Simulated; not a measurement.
# TiSe2: bonding charge in real space, part 2 of 2

Aim: see in TiSe2 how the density differs from that of free atoms, which states sit where, how the density follows a moved atom, where an added electron goes, where a hole goes and how expansion changes the bonding charge. The geometry is as listed and is not relaxed.

DFT PBE, scalar-relativistic, plane waves, PAW. The steps go on from the part before.

### Step 7. Removing 0.2 electron a cell

A COD entry behind a cell of this session may itself be a prediction, so a difference from it is no test against experiment.

A uniform background keeps the cell neutral, and the atoms stay fixed.

input.yaml

```yaml
crystal:
  lattice:
    - [3.536, 0.0, 0.0]
    - [-1.768, 3.0622658278, 0.0]
    - [0.0, 0.0, 6.004]
  atoms:
    - { symbol: Ti, position: [0.0, 0.0, 0.0] }
    - { symbol: Se, position: [0.3333333333, 0.6666666667, 0.2552] }
    - { symbol: Se, position: [0.6666666667, 0.3333333333, 0.7448] }
total_charge: 0.2
basis:
  ecutwfc: 420
  fft_grid_basis: typed
kpoints:
  mp_grid: { grid: [9, 9, 6] }
hamiltonian:
  xc: pbe
scf:
  occupations: { method: gaussian, width: 0.05 }
output:
  forces: true
  stress: true
  eigenvalues: true
  bader: true
  write_density: true
  volumetric_format: npy
```

The run is started by

```
> dft run input.yaml --threads 1 --pin off --max-ram 2560MiB --backend cpu --events-out ev --progress --plain --runs-dir out
```

Standard output:

```text
Warning: RAYON_NUM_THREADS=1 ignored (pool sized by the plan → 1); use --threads N
Engine: dft, x86_64-unknown-linux-gnu
Pseudopotentials: kind: paw
Pseudopotential: Ti, paw, valence charge 12, recommended cutoff 420 eV (normal), Ti.paw
Pseudopotential: Se, paw, valence charge 16, recommended cutoff 420 eV (normal), Se.paw
Functional definition: PBE
  parameter kappa = 0.804
  parameter beta = 0.06672455060314922
  exchange = pbe_x(kappa = kappa, mu = beta*pi^2/3)
  correlation = pbe_c(beta = beta)
Crystal: 3 atoms, lattice volume = 65.012 Å³
Basis set: ecut = 420 eV, 1287 PW (Γ), exchange–correlation on 48×48×90 points (8 copies of the dense FFT grid, shifted against one another)
Bands: 27, of which v1, the nominal top of the filled ones, is band 22 counted from 1 (21 counted from 0)
Symmetry: 12 space group operations
Space group: P-3m1 (ITA 164), of the structure as read, at distance tolerance 4.0e-5 Å
k-points: 62 of 486
Non-local potential: Ti, projectors of the file, l = 0: 3, l = 1: 2, l = 2: 3, l = 3: 1
Non-local potential: Se, projectors of the file, l = 0: 2, l = 1: 2, l = 2: 3, l = 3: 1
PAW form: soft (Blöchl's): semilocal exchange-correlation on the pseudo side does not see the compensation charge
PAW one-centre angular grid: Ti, 590 points (default); XC on 64 Gauss nodes
PAW one-centre angular grid: Se, 590 points (default); XC on 64 Gauss nodes
Initial density: superposition of atomic densities (neutral atoms scaled as one to the charged cell's electrons: chi_scale 0, normalization atom), corrected by the library's trained network
Initial wavefunctions: pseudopotential atomic-orbital guess
Functional: x = pbe(κ = 0.804, μ = 0.2195149727645171), c = pbe(β = 0.06672455060314922)
SCF iter   1: F=—  HF=-13443.119215 eV  |F-HF|=—  |Δ(HF+E_count)|=         —  Δρ=1.42e-2  dr2=1.30e-1  ethr=1.77e-3  ⟨swp⟩=5.8  Hψ=6369  notcnv=0
preconditioner: auto → LDOS  [insulator: Δε(μ)=0.059 eV  Ē_g=7.041 eV  σ=0.050 eV  W_gap=0.55  n_scr=22 (ndim 8)  ℏωp=18.3 eV  f_vac=0.032  D(μ)=1.12/eV (n_scr^D=2)  ε∞_Penn≈7.8  β→1.0]
SCF iter   2: F=—  HF=-13443.091380 eV  |F-HF|=—  |Δ(HF+E_count)|=   2.78e-2  Δρ=1.05e-2  dr2=1.53e-1  ethr=2.97e-4  ⟨swp⟩=2.8  Hψ=3690  notcnv=0  defer=65
SCF iter   3: F=—  HF=-13443.069585 eV  |F-HF|=—  |Δ(HF+E_count)|=   2.18e-2  Δρ=4.42e-3  dr2=3.14e-2  ethr=2.97e-4  ⟨swp⟩=2.0  Hψ=2242  notcnv=0  defer=65
SCF iter   4: F=—  HF=-13443.066299 eV  |F-HF|=—  |Δ(HF+E_count)|=   3.29e-3  Δρ=7.81e-4  dr2=7.90e-4  ethr=7.17e-5  ⟨swp⟩=2.0  Hψ=2051  notcnv=0  defer=65
SCF iter   5: F=—  HF=-13443.066151 eV  |F-HF|=—  |Δ(HF+E_count)|=   1.49e-4  Δρ=1.75e-4  dr2=2.33e-5  ethr=1.80e-6  ⟨swp⟩=2.3  Hψ=2282  notcnv=0  defer=65
SCF iter   6: F=—  HF=-13443.066151 eV  |F-HF|=—  |Δ(HF+E_count)|=   6.62e-7  Δρ=3.47e-5  dr2=9.51e-7  ethr=5.32e-8  ⟨swp⟩=2.2  Hψ=2929  notcnv=0  defer=65
SCF iter   7: F=-13443.066151 eV  HF=-13443.066151 eV  |F-HF|=5.95e-8  |Δ(HF+E_count)|=   2.01e-8  Δρ=7.61e-6  dr2=8.88e-8  ethr=2.28e-10  ⟨swp⟩=8.2  Hψ=7402  notcnv=0
SCF 1 converged in 7 iterations: F = -13443.066151 eV  dr2 = 8.88e-8
SCF converged after 7 iterations
Free energy (F): -13443.066151 eV
Harris-Foulkes:  -13443.066151 eV  (|F-HF|=5.95e-8)
Internal energy: -13443.064970 eV  (E = F + TS)
E sigma→0 (E₀):  -13443.065561 eV
Entropy (-TS):   -0.001181 eV (-0.394 meV/atom)
Fermi energy:    9.286973 eV
--- Per-component energies (eV) ---
  E_band       = -927.085937
  E_kinetic    = 505.947005
  E_local      = -5775.166437  (includes V_loc(G=0)·N_el)
  E_nonlocal   = -1184.990892
  E_hartree    = 2787.709589
  E_xc         = -304.769842
  E_vxc        = -316.874501  (∫ρ·V_xc dr)
  E_paw        = -4869.146497  (= ΣΔE_a)
  E_vpaw       = 268.576430  (= ΣTr[D̂ρ^β])
  E_aug_tail   = -0.001080  (compensation charges beyond the density's cutoff)
  E_ewald      = -4602.646816
  E_smearing   = -0.001181  (= −TS)
  E_closure    = 0.000000  (closes the sum)
  E_deformation_potential = 3.247728  (in the stress; not in F)
  Σ components = -13443.066151   (vs F -13443.066151, Δ=0.00e0)
--- Forces (eV/Å), atoms counted from 1 ---
  atom   1  Ti     0.00000000     0.00000000     0.00000000
  atom   2  Se     0.00000000    -0.00000000     0.12401851
  atom   3  Se    -0.00000000     0.00000000    -0.12401851
  max |Σ_I F_I| component: 0.00e0 eV/Å
--- Stress (GPa, compression-positive) ---
        1.725464      -0.000000      -0.000000
       -0.000000       1.725464       0.000000
       -0.000000      -0.000000       2.860195
  P = ⅓ Tr σ = 2.1037 GPa (21.037 kbar)
--- Band table (eV; the first three rows and the last of 62) ---
  k-point 0: bands = ["-48.0631", "-37.7189", "-37.7189", "-37.7187", "-37.7187", "-37.7094", "-37.7094", "-37.7087", "-37.7087", "-37.7036", "-37.7031", "-24.2952", "-24.2692", "-24.2692", "-4.3123", "-2.8935", "4.3344", "7.3016", "7.3016", "9.8344", "10.0406", "10.0406", "10.1150", "10.1150", "10.2426", "12.9224", "12.9224"]
  k-point 1: bands = ["-48.0631", "-37.7190", "-37.7190", "-37.7186", "-37.7186", "-37.7093", "-37.7093", "-37.7088", "-37.7088", "-37.7036", "-37.7032", "-24.2952", "-24.2692", "-24.2692", "-4.2470", "-3.0041", "4.5925", "7.3145", "7.3145", "9.0621", "10.0307", "10.0307", "10.0653", "10.0653", "10.5810", "13.0026", "13.0026"]
  k-point 2: bands = ["-48.0631", "-37.7191", "-37.7191", "-37.7185", "-37.7185", "-37.7092", "-37.7092", "-37.7089", "-37.7089", "-37.7035", "-37.7033", "-24.2953", "-24.2692", "-24.2692", "-4.0719", "-3.2659", "5.2751", "7.3412", "7.3412", "7.9025", "9.9488", "9.9488", "10.0332", "10.0332", "10.7647", "13.1605", "13.1605"]
  k-point 61: bands = ["-48.0552", "-37.7184", "-37.7179", "-37.7179", "-37.7172", "-37.7094", "-37.7094", "-37.7092", "-37.7089", "-37.7024", "-37.7024", "-24.3299", "-24.3299", "-24.2727", "-2.5679", "-2.5679", "5.3941", "5.3941", "5.8534", "6.5502", "7.5548", "7.5548", "10.6830", "10.8541", "10.8541", "12.9891", "12.9891"]
--- Bader charges: 3 sites ---
  site symbol  charge [e]  shift [e]
     0     Ti      1.6201     0.0002
     1     Se     -0.7100     0.0001
     2     Se     -0.7100     0.0001
  estimated error of the sums over rays = 6.5e-4 e
```

Wall time 26 s (1 thread of Intel Xeon 6975P-C (Granite Rapids), shared host); peak memory 0.45 GiB.

Change of density for each electron removed.

Density after less before, for each carrier, in a lattice plane of the grid's cell (edges 3.54 and 6.00 Å, at 0.000 of the third edge), which holds Ti.

Ten even steps from '0' (-87.22 × 10⁻³ per Å³) to '9' (-2.97 × 10⁻³ per Å³):
```
24688999998864
24688888888864
66788887888876
88888777778888
99888777778889
99988777778899
99998877788999
99999888889999
99999998999999
99999999999999
99999998999999
99999888889999
99998877788999
99988777778899
99888777778889
88888777778888
66788887888876
24688888888864
24688999998864
03578999998753
```
Columns run along the first of these edges and rows up along the second, over one cell in 14 and 20 even steps from the bottom left corner. Atoms in the plane (fractional): Ti at (0.00, 0.00).

> Where does the doped charge go?

In space (atomic cells sized by Bader volumes, not orbital character) the change of density that the hole brings, screening included, divides as Se about 85 % and Ti about 15 %; this need not match the band edge's orbital character.
Outside the cores it is densest at the edge of the Se core regions.
There is almost no counter-flow of charge.

### Step 8. The cell at 120 % of its volume

Fractional coordinates and the k mesh are kept.

input.yaml

```yaml
crystal:
  lattice:
    - [3.7575607006, 0.0, 0.0]
    - [-1.8787803503, 3.254143023, 0.0]
    - [0.0, 0.0, 6.3802020494]
  atoms:
    - { symbol: Ti, position: [0.0, 0.0, 0.0] }
    - { symbol: Se, position: [0.3333333333, 0.6666666667, 0.2552] }
    - { symbol: Se, position: [0.6666666667, 0.3333333333, 0.7448] }
basis:
  ecutwfc: 420
  fft_grid_basis: typed
kpoints:
  mp_grid: { grid: [9, 9, 6] }
hamiltonian:
  xc: pbe
scf:
  occupations: { method: gaussian, width: 0.05 }
output:
  forces: true
  stress: true
  eigenvalues: true
  bader: true
  write_density: true
  volumetric_format: npy
  elf: true
```

The run is started by

```
> dft run input.yaml --threads 1 --pin off --max-ram 2560MiB --backend cpu --events-out ev --progress --plain --runs-dir out
```

Standard output:

```text
Warning: RAYON_NUM_THREADS=1 ignored (pool sized by the plan → 1); use --threads N
Engine: dft, x86_64-unknown-linux-gnu
Pseudopotentials: kind: paw
Pseudopotential: Ti, paw, valence charge 12, recommended cutoff 420 eV (normal), Ti.paw
Pseudopotential: Se, paw, valence charge 16, recommended cutoff 420 eV (normal), Se.paw
Functional definition: PBE
  parameter kappa = 0.804
  parameter beta = 0.06672455060314922
  exchange = pbe_x(kappa = kappa, mu = beta*pi^2/3)
  correlation = pbe_c(beta = beta)
Crystal: 3 atoms, lattice volume = 78.015 Å³
Basis set: ecut = 420 eV, 1533 PW (Γ), exchange–correlation on 54×54×90 points (8 copies of the dense FFT grid, shifted against one another)
Bands: 27, of which v1, the nominal top of the filled ones, is band 22 counted from 1 (21 counted from 0)
Symmetry: 12 space group operations
Space group: P-3m1 (ITA 164), of the structure as read, at distance tolerance 4.3e-5 Å
k-points: 62 of 486
Non-local potential: Ti, projectors of the file, l = 0: 3, l = 1: 2, l = 2: 3, l = 3: 1
Non-local potential: Se, projectors of the file, l = 0: 2, l = 1: 2, l = 2: 3, l = 3: 1
PAW form: soft (Blöchl's): semilocal exchange-correlation on the pseudo side does not see the compensation charge
PAW one-centre angular grid: Ti, 590 points (default); XC on 64 Gauss nodes
PAW one-centre angular grid: Se, 590 points (default); XC on 64 Gauss nodes
Initial density: superposition of atomic densities (neutral atoms: chi_scale 0, normalization atom), corrected by the library's trained network
Initial wavefunctions: pseudopotential atomic-orbital guess
Functional: x = pbe(κ = 0.804, μ = 0.2195149727645171), c = pbe(β = 0.06672455060314922)
SCF iter   1: F=—  HF=-13440.783332 eV  |F-HF|=—  |Δ(HF+E_count)|=         —  Δρ=2.05e-3  dr2=5.65e-3  ethr=1.77e-3  ⟨swp⟩=5.6  Hψ=6087  notcnv=0
preconditioner: auto → LDOS  [metal: Δε(μ)=0.042 eV  Ē_g=6.258 eV  σ=0.050 eV  W_gap=0.45  n_scr=22 (ndim 8)  ℏωp=16.8 eV  f_vac=0.071  D(μ)=1.03/eV (n_scr^D=2)  β→1.0]
SCF iter   2: F=—  HF=-13440.785749 eV  |F-HF|=—  |Δ(HF+E_count)|=   2.42e-3  Δρ=3.23e-3  dr2=1.64e-2  ethr=1.29e-5  ⟨swp⟩=3.0  Hψ=3727  notcnv=0  defer=48
SCF iter   3: F=—  HF=-13440.784356 eV  |F-HF|=—  |Δ(HF+E_count)|=   1.39e-3  Δρ=8.72e-4  dr2=1.35e-3  ethr=1.29e-5  ⟨swp⟩=2.0  Hψ=2258  notcnv=0  defer=48
SCF iter   4: F=—  HF=-13440.784244 eV  |F-HF|=—  |Δ(HF+E_count)|=   1.12e-4  Δρ=1.94e-4  dr2=3.91e-5  ethr=3.08e-6  ⟨swp⟩=1.8  Hψ=1718  notcnv=0  defer=48
SCF iter   5: F=—  HF=-13440.784234 eV  |F-HF|=—  |Δ(HF+E_count)|=   9.51e-6  Δρ=3.40e-5  dr2=1.18e-6  ethr=8.89e-8  ⟨swp⟩=2.0  Hψ=2011  notcnv=0  defer=48
SCF iter   6: F=-13440.784234 eV  HF=-13440.784234 eV  |F-HF|=7.06e-9  |Δ(HF+E_count)|=   2.57e-7  Δρ=4.41e-6  dr2=1.27e-8  ethr=2.27e-10  ⟨swp⟩=5.3  Hψ=6944  notcnv=0
SCF 1 converged in 6 iterations: F = -13440.784234 eV  dr2 = 1.27e-8
SCF converged after 6 iterations
Free energy (F): -13440.784234 eV
Harris-Foulkes:  -13440.784234 eV  (|F-HF|=7.06e-9)
Internal energy: -13440.782952 eV  (E = F + TS)
E sigma→0 (E₀):  -13440.783593 eV
Entropy (-TS):   -0.001282 eV (-0.427 meV/atom)
Fermi energy:    7.161752 eV
--- Per-component energies (eV) ---
  E_band       = -1025.213548
  E_kinetic    = 500.131735
  E_local      = -6211.149212  (includes V_loc(G=0)·N_el)
  E_nonlocal   = -1184.291089
  E_hartree    = 2958.115575
  E_xc         = -303.145990
  E_vxc        = -314.567884  (∫ρ·V_xc dr)
  E_paw        = -4869.186418  (= ΣΔE_a)
  E_vpaw       = 268.427855  (= ΣTr[D̂ρ^β])
  E_aug_tail   = -0.001070  (compensation charges beyond the density's cutoff)
  E_ewald      = -4331.256482
  E_smearing   = -0.001282  (= −TS)
  E_closure    = -0.000000  (closes the sum)
  Σ components = -13440.784234   (vs F -13440.784234, Δ=0.00e0)
--- Forces (eV/Å), atoms counted from 1 ---
  atom   1  Ti    -0.00000000    -0.00000000     0.00000000
  atom   2  Se    -0.00000000    -0.00000000    -1.36405720
  atom   3  Se     0.00000000     0.00000000     1.36405720
  max |Σ_I F_I| component: 5.26e-31 eV/Å
--- Stress (GPa, compression-positive) ---
       -9.571936       0.000000       0.000000
        0.000000      -9.571936      -0.000000
        0.000000      -0.000000      -8.675638
  P = ⅓ Tr σ = -9.2732 GPa (-92.732 kbar)
--- Band table (eV; the first three rows and the last of 62) ---
  k-point 0: bands = ["-50.8705", "-39.9695", "-39.9695", "-39.9695", "-39.9695", "-39.9595", "-39.9595", "-39.9593", "-39.9593", "-39.9541", "-39.9539", "-27.0549", "-27.0549", "-27.0376", "-5.9021", "-4.9491", "2.7275", "5.1979", "5.1979", "7.1439", "7.3633", "7.3633", "7.5028", "7.5028", "7.6863", "9.7118", "9.7118"]
  k-point 1: bands = ["-50.8705", "-39.9695", "-39.9695", "-39.9694", "-39.9694", "-39.9595", "-39.9595", "-39.9593", "-39.9593", "-39.9541", "-39.9539", "-27.0549", "-27.0549", "-27.0376", "-5.8556", "-5.0176", "2.9177", "5.2087", "5.2087", "6.5975", "7.3218", "7.3218", "7.5014", "7.5014", "7.8454", "9.7635", "9.7635"]
  k-point 2: bands = ["-50.8705", "-39.9696", "-39.9696", "-39.9694", "-39.9694", "-39.9595", "-39.9595", "-39.9593", "-39.9593", "-39.9541", "-39.9540", "-27.0549", "-27.0549", "-27.0376", "-5.7318", "-5.1843", "3.4210", "5.2311", "5.2311", "5.6787", "7.2426", "7.2426", "7.4976", "7.4976", "7.9408", "9.8648", "9.8648"]
  k-point 61: bands = ["-50.8676", "-39.9692", "-39.9690", "-39.9690", "-39.9689", "-39.9596", "-39.9596", "-39.9596", "-39.9594", "-39.9536", "-39.9536", "-27.0814", "-27.0814", "-27.0290", "-4.7035", "-4.7035", "3.6798", "3.6798", "3.8952", "4.5797", "5.3247", "5.3247", "7.9784", "8.1122", "8.1122", "9.7665", "9.7665"]
--- Bader charges: 3 sites ---
  site symbol  charge [e]  shift [e]
     0     Ti      1.6225     0.0021
     1     Se     -0.8112     0.0010
     2     Se     -0.8112     0.0010
  estimated error of the sums over rays = 6.8e-4 e
```

It took 21 s on 1 thread of Intel Xeon 6975P-C (Granite Rapids), shared host; peak memory 0.48 GiB.

Deformation density at this volume.

Deformation density in a lattice plane of the grid's cell (edges 3.76 and 6.38 Å, at 0.000 of the third edge), which holds Ti.

Values in 10⁻³ e/Å³, 12 rows by 8 columns:
```
-181.11    0.77    2.45   13.97   16.26   13.97    2.45    0.77
 -64.48  -15.67   29.15   29   16.54   29   29.15  -15.67
 -15.06   -2.74   14.56    5.95   -9.77    5.95   14.56   -2.74
  -7.28   -4.87   -2.59   -7.88  -13.26   -7.88   -2.59   -4.87
  -5.90   -5.77   -5.88   -6.44   -6.64   -6.44   -5.88   -5.77
  -5.02   -5.04   -4.91   -4.12   -3.50   -4.12   -4.91   -5.04
  -5.90   -5.77   -5.88   -6.44   -6.64   -6.44   -5.88   -5.77
  -7.28   -4.87   -2.59   -7.88  -13.26   -7.88   -2.59   -4.87
 -15.06   -2.74   14.56    5.95   -9.77    5.95   14.56   -2.74
 -64.48  -15.67   29.15   29   16.54   29   29.15  -15.67
-181.11    0.77    2.45   13.97   16.26   13.97    2.45    0.77
-266.11 -102.26  -57.77  -10.28    4.30  -10.28  -57.77 -102.26
```
Columns run along the first of these edges and rows up along the second, over one cell in 8 and 12 even steps from the bottom left corner. Atoms in the plane (fractional): Ti at (0.00, 0.00).

> Where does charge go when the atoms form this crystal?

- Se–Ti (2.71 Å): Δρ is +0.09 e/Å³ at the midpoint.
- Outside the cores the largest gain is 0.09 e/Å³, 1.2 Å from a Se nucleus, and the largest loss 0.07 e/Å³, at the edge of the Ti core regions.
- In all about 0.21 e an atom is rearranged against the free atoms.
- Bader charges: Ti +1.62 and Se −0.81 e.

### Step 9. Results

What follows sums up all 2 parts.

| quantity | value |
| --- | --- |
| gap on the mesh | none (metal) |
| pressure | 1.4 GPa |
| Bader charges | Ti +1.58, Se -0.79 e |
| the states at the Fermi level | Ti 3d (70 %) and Se 4p (30 %) |
| stiffness against the shift of Se3 | 4.2 eV/Å² |
| at 120 % volume | -9.3 GPa, gap none (metal), Bader Ti +1.62, Se -0.81 e |

What this shows: In space (atomic cells sized by Bader volumes, not orbital character) the change of density that the added electron brings, screening included, divides as Se about 80 % and Ti about 20 %; this need not match the band edge's orbital character. In space (atomic cells sized by Bader volumes, not orbital character) the change of density that the hole brings, screening included, divides as Se about 85 % and Ti about 15 %; this need not match the band edge's orbital character. Se–Ti goes from 2.55 to 2.71 Å with the volume, and the deformation density at its midpoint from +0.1 to +0.09 e/Å³.
